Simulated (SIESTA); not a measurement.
The system is AgI (Iodargyrite).

```
I Ag
1.0
     4.59000    0.00000    0.00000
    -2.29500    3.97506    0.00000
     0.00000    0.00000    7.52000
I Ag
2 2
Cartesian
  0.0000 2.6500 3.7600
  2.2950 1.3250 0.0000
  0.0000 2.6500 0.9776
  2.2950 1.3250 4.7376
```

Base run:

| Item | Value |
| --- | --- |
| Program | SIESTA 5.4.2 |
| Functional | LDA |
| Potentials or basis | PseudoDojo 0.4 standard (LDA files) |
| Basis | DZP (energy shift 0.003 Ry; two zetas on semicore shells) |
| Grid cutoff | 800 Ry |
| Energy shift | 0.003 Ry |
| k mesh | 7 × 7 × 4 |
| Occupations | fermi-dirac, width 0.05 eV |
| Spin | no spin polarisation |

Its results: band gap on the k mesh 1.47 eV, direct; pressure -2.0 GPa; largest force 0.100 eV/Å.

Problem. The run is repeated on the same cell with these changes: functional from LDA to PBEsol; potentials or basis from PseudoDojo 0.4 standard (LDA files) to PseudoDojo 0.4 standard (PBEsol files). What comes out?

Solution. Band gap on the k mesh 1.63 eV, direct; pressure -0.2 GPa; largest force 0.102 eV/Å.

Caveats: short orbitals over semicore shells can move pressures by several GPa; spin-orbit coupling is left out, which moves the levels of the heavy elements; the basis of atomic orbitals isn't converged, which shifts pressures, moduli and gaps.

Wall time of the runs with 4 atoms in the input: LDA band structure, 68 s; PBEsol band structure, 73 s. They ran on one thread of Intel Xeon Platinum 8259CL (Skylake/Cascade Lake). Launch command: `siesta < AgI.fdf > AgI.out 2>&1`. Each time covers all that its run computed. The hosts were shared with other jobs, which can slow a run.
